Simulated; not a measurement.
Input

```yaml
crystal:
  lattice:
    - [0.0, 2.5422164298, 2.5422164298]
    - [2.5422164298, 0.0, 2.5422164298]
    - [2.5422164298, 2.5422164298, 0.0]
  atoms:
    - { symbol: Th, position: [0.0, 0.0, 0.0] }
hamiltonian:
  xc: pbe
  pseudopotentials:
    kind: paw
    paw:
      Th: "pseudopotentials/Th.paw"
basis:
  ecutwfc: 420
  fft_grid_basis: typed
kpoints:
  mp_grid: { grid: [9, 9, 9], shift: [0, 0, 0] }
magnetization:
  spin_polarized: false
scf:
  occupations: { method: fermi_dirac, width: 0.1 }
  lower_state_search: "off"
output:
  stress: true
  write_density: true
  write_potential: true
  elf: true
  volumetric_format: npy
```

Output

```
Engine: dft, x86_64-unknown-linux-gnu
Pseudopotentials: kind: paw
Pseudopotential: Th, paw, valence charge 12, recommended cutoff 420 eV (normal) 
Functional definition: PBE
  parameter kappa = 0.804
  parameter beta = 0.06672455060314922
  exchange = pbe_x(kappa = kappa, mu = beta*pi^2/3)
  correlation = pbe_c(beta = beta)
Crystal: 1 atoms, lattice volume = 32.860 Å³
Basis set: ecut = 420 eV, 645 PW (Γ)
Bands: 10, of which v1, the nominal top of the filled ones, is band 6 counted from 1 (5 counted from 0)
Symmetry: 48 space group operations
Space group: Fm-3m (ITA 225), of the structure as read, at distance tolerance 3.2e-5 Å
k-points: 35 of 729
Non-local potential: Th, projectors of the file, l = 0: 3, l = 1: 2, l = 2: 2, l = 3: 3
PAW form: soft (Blöchl's): semilocal exchange-correlation on the pseudo side does not see the compensation charge
PAW one-centre angular grid: Th, 590 points (default); XC on 64 Gauss nodes
Initial density: superposition of atomic densities (neutral atoms: chi_scale 0, normalization atom), corrected by the library's trained network
Initial wavefunctions: pseudopotential atomic-orbital guess
Functional: x = pbe(κ = 0.804, μ = 0.2195149727645171), c = pbe(β = 0.06672455060314922)
SCF iter   1: F=—  HF=-13233.683173 eV  |F-HF|=—  |Δ(HF+E_count)|=         —  Δρ=5.20e-3  dr2=3.75e-3  ethr=1.77e-3  ⟨swp⟩=4.2  Hψ=1768  notcnv=0
SCF iter   2: F=—  HF=-13233.684198 eV  |F-HF|=—  |Δ(HF+E_count)|=   1.02e-3  Δρ=3.03e-3  dr2=1.33e-3  ethr=3.12e-5  ⟨swp⟩=1.6  Hψ=669  notcnv=0
SCF iter   3: F=—  HF=-13233.684654 eV  |F-HF|=—  |Δ(HF+E_count)|=   4.55e-4  Δρ=1.77e-4  dr2=5.16e-6  ethr=1.11e-5  ⟨swp⟩=2.5  Hψ=553  notcnv=0
SCF iter   4: F=—  HF=-13233.684658 eV  |F-HF|=—  |Δ(HF+E_count)|=   4.57e-6  Δρ=1.89e-5  dr2=7.27e-8  ethr=4.30e-8  ⟨swp⟩=2.8  Hψ=552  notcnv=0
iter 5 did not close the SCF: its close was put off for the readings that it lacked (scf_convergence_deferred on its scf_iter line)
SCF iter   5: F=-13233.684658 eV  HF=-13233.684658 eV  |F-HF|=1.63e-8  |Δ(HF+E_count)|=   4.20e-8  Δρ=6.83e-6  dr2=2.11e-8  ethr=6.06e-10  ⟨swp⟩=2.0  Hψ=575  notcnv=0
SCF iter   6: F=-13233.684658 eV  HF=-13233.684658 eV  |F-HF|=3.58e-10  |Δ(HF+E_count)|=   7.68e-9  Δρ=1.89e-6  dr2=5.61e-10  ethr=1.76e-10  ⟨swp⟩=5.8  Hψ=2029  notcnv=0
SCF 1 converged in 6 iterations: F = -13233.684658 eV  dr2 = 5.61e-10
SCF converged after 6 iterations
Free energy (F): -13233.684658 eV
Harris-Foulkes:  -13233.684658 eV  (|F-HF|=3.58e-10)
Internal energy: -13233.633708 eV  (E = F + TS)
E sigma→0 (E₀):  -13233.659183 eV
Entropy (-TS):   -0.050950 eV (-50.950 meV/atom)
Fermi energy:    15.280857 eV
--- Per-component energies (eV) ---
  E_band       = -4.249847
  E_kinetic    = 224.949032
  E_local      = -326.487234  (includes V_loc(G=0)·N_el)
  E_nonlocal   = 159.036258
  E_hartree    = 80.898183
  E_xc         = -388.103858
  E_vxc        = -176.786666  (∫ρ·V_xc dr)
  E_paw        = -12049.019856  (= ΣΔE_a)
  E_vpaw       = -46.757248  (= ΣTr[D̂ρ^β])
  E_aug_tail   = -0.000001  (compensation charges beyond the density's cutoff)
  E_ewald      = -934.906232
  E_smearing   = -0.050950  (= −TS)
  E_closure    = -0.000000  (closes the sum)
  Σ components = -13233.684658   (vs F -13233.684658, Δ=0.00e0)
--- Stress (GPa, compression-positive) ---
       -0.842940       0.000000       0.000000
        0.000000      -0.842940       0.000000
        0.000000       0.000000      -0.842940
  P = ⅓ Tr σ = -0.8429 GPa (-8.429 kbar)
--- Band table (eV; the first three rows and the last of 35) ---
  k-point 0: bands = ["-24.1875", "-1.0208", "-1.0208", "-1.0208", "10.5789", "15.8803", "16.5860", "16.5860", "16.5860", "17.0689"]
  k-point 1: bands = ["-24.1635", "-1.3408", "-1.0565", "-1.0565", "11.0950", "15.3368", "16.6165", "16.6165", "16.8637", "17.0639"]
  k-point 2: bands = ["-24.1020", "-2.0643", "-1.1453", "-1.1453", "12.1097", "15.1744", "16.5790", "16.5915", "16.5915", "17.0881"]
  k-point 34: bands = ["-23.9121", "-2.6592", "-2.3833", "-1.8327", "13.9149", "14.9916", "15.4554", "16.4213", "17.4827", "17.5056"]
```

Launched by

```sh
dft run input.yaml --threads 1 --pin off --max-ram 3584MiB --backend cpu --events-out ev --progress --plain --runs-dir out
```

On 1 thread of Intel(R) Xeon(R) Platinum 8259CL CPU @ 2.50GHz (Skylake/Cascade Lake) (shared host) this took about 1.9 s of wall time and 1.9 s of CPU time.
